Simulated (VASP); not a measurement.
FeO2:

```
Fe O
1.0
     1.52243   -5.56429    0.00000
     1.52243    5.56429    0.00000
     0.00000    0.00000    3.89731
Fe O
2 4
Direct
  0.66239 0.33761 0.25000
  0.33761 0.66239 0.75000
  0.05221 0.94778 0.25000
  0.94778 0.05221 0.75000
  0.29070 0.70930 0.25000
  0.70930 0.29070 0.75000
```

The cell comes from a database or a generator and needn't be the stable form of this composition.

```yaml
Program: VASP 6.6.1
Task: single point
Functional: PBE
Potentials_or_basis: VASP PAW PBE potentials, release 64 (Fe, O)
Cutoff: 520 eV
k_mesh: 9 × 9 × 7
Occupations: fermi-dirac, width 0.05 eV
Spin: collinear spin, ferromagnetic start
Starting_moments: "[3.0, 3.0, 0.0, 0.0, 0.0, 0.0] μB"
```

On this cell: pressure -17.5 GPa; largest force 2.623 eV/Å; net moment 5.49 μB per cell; site moments Fe +2.56; O +0.10, +0.01 μB; band gap on the k mesh none (metal or under the smearing width).

The same run follows on a disturbed copy (atoms moved at random, drawn with an rms of 0.05 Å):

```xyz
6
Lattice="1.5224 -5.5643 0.0000 1.5224 5.5643 0.0000 0.0000 0.0000 3.8973" Properties=species:S:1:pos:R:3 pbc="T T T"
Fe    1.5530   -1.7551    0.9877
Fe    1.5248    1.8248    2.9589
O     1.5637    5.0215    0.9769
O     1.4661   -5.0016    2.9564
O     1.5350    2.3213    0.9807
O     1.5395   -2.3090    2.9163
```

Question: What changes?

Answer: The energy (extrapolated to zero smearing) moves by +22.1 meV/atom; pressure -17.5 GPa; largest force 2.612 eV/Å; net moment 5.58 μB per cell; site moments Fe +2.78, +2.58; O +0.04, -0.00, +0.02, +0.03 μB; band gap on the k mesh none (metal or under the smearing width).

Forces in eV/Å, atoms in the order of the input:
```
Fe  -0.036  0.625 -0.003
Fe   0.195 -1.065 -0.171
O    0.033 -2.252 -0.031
O   -0.130  2.608  0.037
O   -0.037  0.574  0.045
O   -0.024 -0.491  0.124
```

Stress tensor (GPa, compression positive):
```
-28.90   0.09  -0.05
  0.09 -17.25   0.54
 -0.05   0.54  -6.32
```

Caveats: semilocal functionals often make such compounds metallic where correlation or magnetic order opens a gap, which also shifts bond lengths; only a ferromagnetic start was run, and an antiferromagnetic order may lie lower in energy; so large a pressure means that the cell lies far from this level's equilibrium, or that cutoff or potentials fall short (some runs); forces of over 1 eV/Å show positions far from the minimum, so gaps and moduli don't describe the material at rest (some runs).

Of two timed runs behind this (PBE single point; inputs of 6 atoms), the shorter took 16 min of wall time and the longer 63 min, on one MPI rank of Intel Xeon Platinum 8488C (Sapphire Rapids). Launch command: `mpirun -np 1 vasp_std > vasp.out`. The hosts were shared with other jobs.
